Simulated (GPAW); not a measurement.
Set up this calculation in GPAW 26.7.0, as an ASE script.

* Task: relaxation of cell and atoms
* Functional: PBEsol
* Potentials or basis: PAW data sets generated in the run's folder for this functional
* Cutoff: 800 eV
* Basis: pw
* k mesh: 7 × 7 × 4
* Occupations: fermi-dirac, width 0.05 eV
* Spin: no spin polarisation
* Target pressure: 10 GPa
* Maxiter: 150
* Optimizer: BFGS
* Fmax: 0.02 eV/Å
* Max steps: 60
* Target pressure: 10 GPa
* Convergence: density=1e-05 forces=0.0001

The system is GaN.

```
Ga N
1.0
     3.18000    0.00000    0.00000
    -1.59000    2.75396    0.00000
     0.00000    0.00000    5.16600
Ga N
2 2
Direct
  0.66667 0.33333 0.50000
  0.33333 0.66667 0.00000
  0.66667 0.33333 0.87500
  0.33333 0.66667 0.37500
```

These files were run (other wordings do the same):

run.py

```python
from ase import Atoms
from ase.filters import FrechetCellFilter
from ase.io import write
from ase.optimize import BFGS
from ase.units import GPa
from gpaw import GPAW, PW, setup_paths

setup_paths.insert(0, '.')

atoms = Atoms(['Ga', 'Ga', 'N', 'N'],
              cell=[[3.18, 0.0, 0.0],
                    [-1.59, 2.753960784, 0.0],
                    [0.0, 0.0, 5.166]],
              scaled_positions=[[0.6666666667, 0.3333333333, 0.5],
                                [0.3333333333, 0.6666666667, 0.0],
                                [0.6666666667, 0.3333333333, 0.875],
                                [0.3333333333, 0.6666666667, 0.375]],
              pbc=True)

calc = GPAW(mode=PW(800),
            xc='PBEsol',
            kpts={'size': (7, 7, 4), 'gamma': True},
            occupations={'name': 'fermi-dirac', 'width': 0.05},
            nbands=18,
            convergence={'density': 1e-05, 'forces': 0.0001},
            maxiter=150,
            txt='gpaw.txt')
atoms.calc = calc
opt = BFGS(FrechetCellFilter(atoms, scalar_pressure=10 * GPa), trajectory='relax.traj', logfile='-')
done = opt.run(fmax=0.02, steps=60)
calc.write('gs.gpw')
write('result.traj', atoms)
print('Converged:', done)
print('Cell:', atoms.cell.cellpar().round(4))
print('Volume:', round(atoms.get_volume(), 4))
print(atoms.get_scaled_positions().round(5))
```

Potentials or basis: PAW data sets generated in the run's folder for this functional, pw.

Command:

```sh
$ gpaw-setup -f PBEsol Ga N
$ OMP_NUM_THREADS=1 python run.py
```

Results of the run:

```
Relaxed volume                                         : 11.28 Å³/atom
Relaxed cell                                           : a = 3.176 Å, b = 3.176 Å, c = 5.164 Å, α = 90.00°, β = 90.00°, γ = 120.00°
Space group after relaxing (to 0.05 Å)                 : P6_3mc (No. 186)
Energy change on relaxing (the enthalpy is what falls) : +1.5 meV/atom
Ionic steps                                            : 5
Pressure after relaxing                                : 10.0 GPa
Largest force after relaxing                           : 0.004 eV/Å
Band gap on the k mesh                                 : 2.07 eV, direct
```

Caveat: the data sets keep Ga 3d, Li 1s and Be 1s frozen, and some such compounds lay over 1.5 % in volume off other programs; the real-space grid changes only in steps as the cell moves.

It took 87 s on 1 thread of Arm Neoverse V2 (shared host), peak memory 0.21 GiB.
